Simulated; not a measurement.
All numbers below come from an electronic-structure code, DFT PBEsol, scalar-relativistic, plane waves, PAW. All cells share a 420 eV cutoff and Γ-centred k meshes spaced at most 0.3 Å⁻¹ (0.19 for metals, 2π included).

All energies are static (0 K, no zero-point motion). Larger cells and other orderings weren't all tried, so the list isn't exhaustive. The k mesh leaves about 4 meV/atom of noise in metals. Spin–orbit coupling is left out. No run is spin-polarised.

17 distinct structures were compared, and 2 of them are shown here.

(1) Order these relaxed structures of W by energy, lowest first, with the energy over the lowest of them.
A.

```xyz
1
Lattice="-1.5771 1.5771 1.5771 1.5771 -1.5771 1.5771 1.5771 1.5771 -1.5771" Properties=species:S:1:pos:R:3 pbc="T T T"
W     0.0000    0.0000    0.0000
```

B.

```xyz
2
Lattice="0.0000 2.1929 4.9373 1.5227 0.0000 4.9373 1.5227 2.1929 0.0000" Properties=species:S:1:pos:R:3 pbc="T T T"
W     1.5227    2.1929    8.5583
W     1.5227    2.1929    1.3163
```

Answers

(1) A (0 meV/atom), B (752 meV/atom).

Run times: 28 of the runs behind this (PBEsol cell relaxation) took 3 s to 6.2 min of wall time each (median 52 s), on 1 to 8 threads of various AMD EPYC, Arm Neoverse and Intel Xeon processors (where recorded). Some hosts were shared, so the times are rough. The program was a development build.
